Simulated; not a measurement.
HgF: strain and displacement

```xyz
4
Lattice="-1.8300 1.8300 5.4500 1.8300 -1.8300 5.4500 1.8300 1.8300 -5.4500" Properties=species:S:1:pos:R:3 pbc="T T T"
Hg    0.0000    0.0000    1.2099
Hg    0.0000    0.0000    9.6901
F     0.0000    0.0000    3.5207
F     0.0000    0.0000    7.3793
```

Atoms are numbered in the order listed.

The geometry is COD entry 9008977, unchecked; take it as a test cell.

No spin–orbit coupling, which matters for the heavy atoms here.

These are results of DFT, PBEsol, all-electron PAW with datasets made for the crystal, scalar-relativistic, not measurements.

The runs use a Γ-centred 10×10×10 k mesh, Fermi–Dirac smearing of 0.02 eV, cutoff 360 eV (chosen by the program for this cell), no spin polarisation.

The unchanged cell is at -0.52 GPa.

x, y and z are the Cartesian axes of the cell as listed; fractional coordinates follow a strain, and an engineering shear is twice the off-diagonal strain component.

Q: One change gave: energy change under 1 meV/atom; stress change (xx, yy, zz, yz, xz, xy) 0.04, 0.04, 0.02, -0.28, -0.28, -0.22 GPa, compression positive; change of the force on Hg2 (-0.038, -0.038, 0.008) eV/Å; gap on the k mesh 1.31 → 1.31 eV. Which change was it?
A. equal xy, yz and zx engineering shear strains of +1 %
B. equal xy, yz and zx engineering shear strains of +2 %
C. equal xy, yz and zx engineering shear strains of -2 %
D. equal xy, yz and zx engineering shear strains of -1 %

A: B. For equal xy, yz and zx engineering shear strains of -2 %: energy change +1 meV/atom; stress change (xx, yy, zz, yz, xz, xy) 0.04, 0.04, 0.02, 0.32, 0.32, 0.27 GPa, compression positive; change of the force on Hg2 (0.043, 0.043, 0.008) eV/Å; gap on the k mesh 1.31 → 1.31 eV. For equal xy, yz and zx engineering shear strains of -1 %: energy change under 1 meV/atom; stress change (xx, yy, zz, yz, xz, xy) 0.01, 0.01, 0.01, 0.16, 0.16, 0.13 GPa, compression positive; change of the force on Hg2 (0.021, 0.021, 0.002) eV/Å; gap on the k mesh 1.31 → 1.31 eV. For equal xy, yz and zx engineering shear strains of +1 %: energy change under 1 meV/atom; stress change (xx, yy, zz, yz, xz, xy) 0.01, 0.01, 0.01, -0.15, -0.15, -0.12 GPa, compression positive; change of the force on Hg2 (-0.020, -0.020, 0.002) eV/Å; gap on the k mesh 1.31 → 1.31 eV.

Cost: 5 timed runs behind this (inputs of 4 atoms) took 52 to 55 s of wall time each (median 55 s), on one thread of Arm Neoverse V2 or Intel Xeon 6975P-C (Granite Rapids). Launch command: `dft run input.yaml --threads 1 --pin off --max-ram 4096MiB --backend cpu --events-out ev --progress --plain --runs-dir out`. The hosts were shared with other jobs. The program was a development build.
